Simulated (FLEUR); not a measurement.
Here is a FLEUR MaX-R8.1 (later development tree) calculation.

File inp.xml:

```xml
<?xml version="1.0" encoding="UTF-8" standalone="no"?>
<fleurInput fleurInputVersion="0.39">
   <comment>
      CuPd                                                                                                
   </comment>
   <calculationSetup>
      <cutoffs Kmax="4.71" Gmax="14.6" GmaxXC="14.6" numbands="0"/>
      <scfLoop itmax="60" minDistance="0.00001" maxIterBroyd="15" imix="Anderson" alpha="0.05" precondParam="0.0" spinf="2.0" sdNocoIR="T"/>
      <coreElectrons ctail="T" frcor="F" kcrel="0" coretail_lmax="0"/>
      <xcFunctional name="vwn" relativisticCorrections="F"/>
      <magnetism jspins="1"/>
      <soc l_soc="F" theta="0.0" phi="0.0" spav="F"/>
      <expertModes spex="0" secvar="F"/>
      <geometryOptimization l_f="F" forcealpha="1.0" forcemix="BFGS" epsdisp="0.00001" epsforce="0.00001"/>
      <ldaU l_linMix="F" mixParam="0.05" spinf="1.0"/>
   </calculationSetup>
   <cell>
      <bzIntegration valenceElectrons="37.0" mode="hist" fermiSmearingEnergy="0.00183747">
         <kPointListSelection listName="default-1"/>
         <!-- k-points included here -->
         <xi:include xmlns:xi="http://www.w3.org/2001/XInclude" href="kpts.xml"> </xi:include>
      </bzIntegration>
      <!-- symmetry operations included here -->
      <xi:include xmlns:xi="http://www.w3.org/2001/XInclude" href="sym.xml"> </xi:include>
      <bulkLattice scale="1.0">
         <bravaisMatrix>
            <row-1>    2.8673324714609443    -4.1516716039624617     0.0000000000000000</row-1>
            <row-2>    2.8673324714609443     4.1516716039624617     0.0000000000000000</row-2>
            <row-3>    0.0000000000000000     0.0000000000000000     7.9141711200986737</row-3>
         </bravaisMatrix>
      </bulkLattice>
   </cell>
   <atomSpecies>
      <species name="Palladium (Pd)" element="Pd" atomicNumber="46">
         <mtSphere radius="2.34" gridPoints="773" logIncrement="0.017"/>
         <atomicCutoffs lmax="9" lnonsphr="9"/>
         <electronConfig flipSpins="F">
            <coreConfig>(1s1/2) (2s1/2) (2p1/2) (2p3/2) (3s1/2) (3p1/2) (3p3/2) (3d3/2) (3d5/2)</coreConfig>
            <valenceConfig>(4s1/2) (4p1/2) (4p3/2) (5s1/2) (4d3/2) (4d5/2)</valenceConfig>
            <stateOccupation state="(5s1/2)" spinUp="0.500000" spinDown="0.500000"/>
            <stateOccupation state="(4d3/2)" spinUp="1.800000" spinDown="1.800000"/>
            <stateOccupation state="(4d5/2)" spinUp="2.700000" spinDown="2.700000"/>
         </electronConfig>
         <energyParameters s="5" p="5" d="4" f="4"/>
         <lo type="SCLO" l="0" n="4" eDeriv="0"/>
         <lo type="SCLO" l="1" n="4" eDeriv="0"/>
         <lo type="SCLO" l="1" n="4" eDeriv="1"/>
         <lo type="SCLO" l="2" n="4" eDeriv="2"/>
         <lo type="SCLO" l="3" n="4" eDeriv="2"/>
      </species>
      <species name="Copper (Cu)" element="Cu" atomicNumber="29">
         <mtSphere radius="2.08" gridPoints="687" logIncrement="0.018"/>
         <atomicCutoffs lmax="8" lnonsphr="8"/>
         <electronConfig flipSpins="F">
            <coreConfig>(1s1/2) (2s1/2) (2p1/2) (2p3/2)</coreConfig>
            <valenceConfig>(3s1/2) (3p1/2) (3p3/2) (4s1/2) (3d3/2) (3d5/2)</valenceConfig>
            <stateOccupation state="(4s1/2)" spinUp="0.500000" spinDown="0.500000"/>
         </electronConfig>
         <energyParameters s="4" p="4" d="3" f="4"/>
         <lo type="SCLO" l="0" n="3" eDeriv="0"/>
         <lo type="SCLO" l="1" n="3" eDeriv="0"/>
         <lo type="SCLO" l="1" n="3" eDeriv="1"/>
         <lo type="SCLO" l="2" n="3" eDeriv="2"/>
         <lo type="SCLO" l="3" n="4" eDeriv="2"/>
      </species>
   </atomSpecies>
   <atomGroups>
      <atomGroup species="Palladium (Pd)">
         <relPos label="                   1">1.000/2.000 1.000/2.000 1.000/2.000</relPos>
         <force calculate="T" relaxXYZ="TTT"/>
      </atomGroup>
      <atomGroup species="Copper (Cu)">
         <relPos label="                   2">.0000000000 .0000000000 .0000000000</relPos>
         <force calculate="T" relaxXYZ="TTT"/>
      </atomGroup>
   </atomGroups>
   <output dos="F" band="F" slice="F">
      <checks vchk="F" cdinf="F"/>
      <bandDOS minEnergy="-.5*Htr" maxEnergy="0.5*Htr" sigma="0.015" storeEVData="T"/>
      <vacuumDOS vacdos="F" integ="F" star="F" nstars="0" locx1="0.0" locy1="0.0" locx2="0.0" locy2="0.0" nstm="0" tworkf="0.0"/>
      <unfoldingBand unfoldBand="F" supercellX="1" supercellY="1" supercellZ="1"/>
      <plotting iplot="0" polar="F">
         <plot TwoD="T" vec1="  1.0  0.0  0.0" vec2="  0.0  1.0  0.0" vec3="  0.0  0.0  1.0" zero="  0.0  0.0  0.0" file="plot"/>
      </plotting>
      <chargeDensitySlicing numkpt="0" minEigenval="0.0" maxEigenval="0.0" nnne="0" pallst="F"/>
      <specialOutput eonly="F"/>
      <moessbauerParams electricFieldGradient="T" isomerShift="T" coreHyperfine="T" valenceHyperfine="T"/>
      <magneticCircularDichroism mcd="F" energyLo="-10.0" energyUp="0.0"/>
   </output>
  <!-- We include the file relax.xml here to enable relaxations (see documentation) -->
  <xi:include xmlns:xi="http://www.w3.org/2001/XInclude" href="relax.xml"> <xi:fallback/> </xi:include>
</fleurInput>
```

The input crystal.txt:

```
CuPd
&input cartesian=F /
1.5173270000  -2.1969700000  0.0000000000
1.5173270000  2.1969700000  0.0000000000
0.0000000000  0.0000000000  4.1879990000
1.8897261246
1.0 1.0 1.0

2
46 0.5000000000  0.5000000000  0.5000000000
29 0.0000000000  0.0000000000  0.0000000000

&kpt div1=11 div2=11 div3=7 gamma=T /
```

inp.xml (bands)

```
<?xml version="1.0" encoding="UTF-8" standalone="no"?>
<fleurInput fleurInputVersion="0.39">
   <comment>
      CuPd                                                                                                
   </comment>
   <calculationSetup>
      <cutoffs Kmax="4.71" Gmax="14.6" GmaxXC="14.6" numbands="0"/>
      <scfLoop itmax="60" minDistance="0.00001" maxIterBroyd="15" imix="Anderson" alpha="0.05" precondParam="0.0" spinf="2.0" sdNocoIR="T"/>
      <coreElectrons ctail="T" frcor="F" kcrel="0" coretail_lmax="0"/>
      <xcFunctional name="vwn" relativisticCorrections="F"/>
      <magnetism jspins="1"/>
      <soc l_soc="F" theta="0.0" phi="0.0" spav="F"/>
      <expertModes spex="0" secvar="F"/>
      <geometryOptimization l_f="F" forcealpha="1.0" forcemix="BFGS" epsdisp="0.00001" epsforce="0.00001"/>
      <ldaU l_linMix="F" mixParam="0.05" spinf="1.0"/>
   </calculationSetup>
   <cell>
      <bzIntegration valenceElectrons="37.0" mode="hist" fermiSmearingEnergy="0.00183747">
         <kPointListSelection listName="path-1"/>
         <!-- k-points included here -->
         <xi:include xmlns:xi="http://www.w3.org/2001/XInclude" href="kpts.xml"> </xi:include>
      </bzIntegration>
      <!-- symmetry operations included here -->
      <xi:include xmlns:xi="http://www.w3.org/2001/XInclude" href="sym.xml"> </xi:include>
      <bulkLattice scale="1.0">
         <bravaisMatrix>
            <row-1>    2.8673324714609443    -4.1516716039624617     0.0000000000000000</row-1>
            <row-2>    2.8673324714609443     4.1516716039624617     0.0000000000000000</row-2>
            <row-3>    0.0000000000000000     0.0000000000000000     7.9141711200986737</row-3>
         </bravaisMatrix>
      </bulkLattice>
   </cell>
   <atomSpecies>
      <species name="Palladium (Pd)" element="Pd" atomicNumber="46">
         <mtSphere radius="2.34" gridPoints="773" logIncrement="0.017"/>
         <atomicCutoffs lmax="9" lnonsphr="9"/>
         <electronConfig flipSpins="F">
            <coreConfig>(1s1/2) (2s1/2) (2p1/2) (2p3/2) (3s1/2) (3p1/2) (3p3/2) (3d3/2) (3d5/2)</coreConfig>
            <valenceConfig>(4s1/2) (4p1/2) (4p3/2) (5s1/2) (4d3/2) (4d5/2)</valenceConfig>
            <stateOccupation state="(5s1/2)" spinUp="0.500000" spinDown="0.500000"/>
            <stateOccupation state="(4d3/2)" spinUp="1.800000" spinDown="1.800000"/>
            <stateOccupation state="(4d5/2)" spinUp="2.700000" spinDown="2.700000"/>
         </electronConfig>
         <energyParameters s="5" p="5" d="4" f="4"/>
         <lo type="SCLO" l="0" n="4" eDeriv="0"/>
         <lo type="SCLO" l="1" n="4" eDeriv="0"/>
         <lo type="SCLO" l="1" n="4" eDeriv="1"/>
         <lo type="SCLO" l="2" n="4" eDeriv="2"/>
         <lo type="SCLO" l="3" n="4" eDeriv="2"/>
      </species>
      <species name="Copper (Cu)" element="Cu" atomicNumber="29">
         <mtSphere radius="2.08" gridPoints="687" logIncrement="0.018"/>
         <atomicCutoffs lmax="8" lnonsphr="8"/>
         <electronConfig flipSpins="F">
            <coreConfig>(1s1/2) (2s1/2) (2p1/2) (2p3/2)</coreConfig>
            <valenceConfig>(3s1/2) (3p1/2) (3p3/2) (4s1/2) (3d3/2) (3d5/2)</valenceConfig>
            <stateOccupation state="(4s1/2)" spinUp="0.500000" spinDown="0.500000"/>
         </electronConfig>
         <energyParameters s="4" p="4" d="3" f="4"/>
         <lo type="SCLO" l="0" n="3" eDeriv="0"/>
         <lo type="SCLO" l="1" n="3" eDeriv="0"/>
         <lo type="SCLO" l="1" n="3" eDeriv="1"/>
         <lo type="SCLO" l="2" n="3" eDeriv="2"/>
         <lo type="SCLO" l="3" n="4" eDeriv="2"/>
      </species>
   </atomSpecies>
   <atomGroups>
      <atomGroup species="Palladium (Pd)">
         <relPos label="                   1">1.000/2.000 1.000/2.000 1.000/2.000</relPos>
         <force calculate="T" relaxXYZ="TTT"/>
      </atomGroup>
      <atomGroup species="Copper (Cu)">
         <relPos label="                   2">.0000000000 .0000000000 .0000000000</relPos>
         <force calculate="T" relaxXYZ="TTT"/>
      </atomGroup>
   </atomGroups>
   <output dos="F" band="T" slice="F">
      <checks vchk="F" cdinf="F"/>
      <bandDOS minEnergy="-.5*Htr" maxEnergy="0.5*Htr" sigma="0.015" storeEVData="T"/>
      <vacuumDOS vacdos="F" integ="F" star="F" nstars="0" locx1="0.0" locy1="0.0" locx2="0.0" locy2="0.0" nstm="0" tworkf="0.0"/>
      <unfoldingBand unfoldBand="F" supercellX="1" supercellY="1" supercellZ="1"/>
      <plotting iplot="0" polar="F">
         <plot TwoD="T" vec1="  1.0  0.0  0.0" vec2="  0.0  1.0  0.0" vec3="  0.0  0.0  1.0" zero="  0.0  0.0  0.0" file="plot"/>
      </plotting>
      <chargeDensitySlicing numkpt="0" minEigenval="0.0" maxEigenval="0.0" nnne="0" pallst="F"/>
      <specialOutput eonly="F"/>
      <moessbauerParams electricFieldGradient="T" isomerShift="T" coreHyperfine="T" valenceHyperfine="T"/>
      <magneticCircularDichroism mcd="F" energyLo="-10.0" energyUp="0.0"/>
   </output>
  <!-- We include the file relax.xml here to enable relaxations (see documentation) -->
  <xi:include xmlns:xi="http://www.w3.org/2001/XInclude" href="relax.xml"> <xi:fallback/> </xi:include>
</fleurInput>
```

Potentials or basis: all-electron, FLAPW.

Command:

```console
$ inpgen -f crystal.txt -profile fastHighL
$ # inp.xml edited to the form shown
$ fleur_MPI
$ fleur_MPI   # second run, on inp.xml (bands)
```

(1) Predict the band gap along the path.

## Answers

(1) none (metal or under the smearing width).

Cost: the LDA band structure behind this (2 atoms in its input) took 2.9 min of wall time on one thread of Intel Xeon Platinum 8488C (Sapphire Rapids). Launch command: `inpgen -f crystal.txt -profile fastHighL; fleur_MPI; fleur_MPI (bands)`. The host was shared with other jobs.
